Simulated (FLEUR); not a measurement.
Crystal: LuH2.

```
Lu H
1.0
     0.00000    2.51650    2.51650
     2.51650    0.00000    2.51650
     2.51650    2.51650    0.00000
Lu H
1 2
Cartesian
  0.0000 0.0000 0.0000
  3.7748 3.7748 3.7748
  1.2583 1.2583 1.2583
```

```yaml
Program: FLEUR MaX-R8.1 (later development tree)
Task: single point
Functional: PBE
Potentials_or_basis: all-electron
Basis: FLAPW
Kmax: 4.2 1/bohr
k_mesh: 9 × 9 × 9
Occupations: fermi-dirac, width 0.05 eV
Spin: no spin polarisation
Gmax: 17.6 1/bohr
Muffin-tin_radii: Lu 2.51, H 1.19 bohr
lmax: Lu 10, H 8
Local_orbitals_a_species: Lu 4, H 2
Max_iterations: 60
Mixing_factor: 0.05
Mixer: Anderson
Mixer_history: 15
Density_convergence: 1e-05 me/bohr^3
```

On this cell: largest force zero by symmetry; band gap on the k mesh none (metal or under the smearing width).

The same run follows on a disturbed copy (atoms moved at random, drawn with an rms of 0.05 Å):

```
Lu H
1.0
     0.00000    2.51650    2.51650
     2.51650    0.00000    2.51650
     2.51650    2.51650    0.00000
Lu H
1 2
Cartesian
  0.0252 0.0157 -0.0388
  3.7853 3.8349 3.7442
  1.2913 1.2132 1.2539
```

What changes?

The energy (extrapolated to zero smearing) moves by +5.7 meV/atom; largest force 0.333 eV/Å; band gap on the k mesh none (metal or under the smearing width).

Forces in eV/Å, atoms in the order of the input:
```
Lu   0.005 -0.057  0.137
H    0.065 -0.236  0.005
H   -0.070  0.293 -0.142
```

Timing: of two timed runs behind this (PBE single point; inputs of 3 atoms), the shorter needed 44 s of wall time and the longer 28 min, on one thread of Arm Neoverse V1. Launch command: `inpgen -f crystal.txt -profile fastHighL; fleur_MPI`. The hosts were shared, so the times are rough.
